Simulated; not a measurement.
# LiH2BrO: what each run costs

Cell: 20 atoms, space group Cmcm, a = 5.677 Å, b = 5.677 Å, c = 7.946 Å, α = 90.00°, β = 90.00°, γ = 89.52°.

All runs are DFT with the program on 1 thread of Intel Xeon Platinum 8488C (Sapphire Rapids) (x86_64; 2 cores open to the job, memory cap 2.5 GiB, no GPU), a shared host.

Question: Rank the runs by wall time, shortest first.
A. single point at relaxed positions, r2SCAN, 500 eV, 4×4×3 k-points, smearing 0.02 eV
B. relaxation of the ions, PBE, 420 eV, 4×4×3 k-points, smearing 0.02 eV
C. single point, PBE, 420 eV, 4×4×3 k-points, smearing 0.02 eV

Answer: C (13 s, 0.61 GiB), A (24 s, 1.1 GiB), B (51 s, 0.64 GiB).
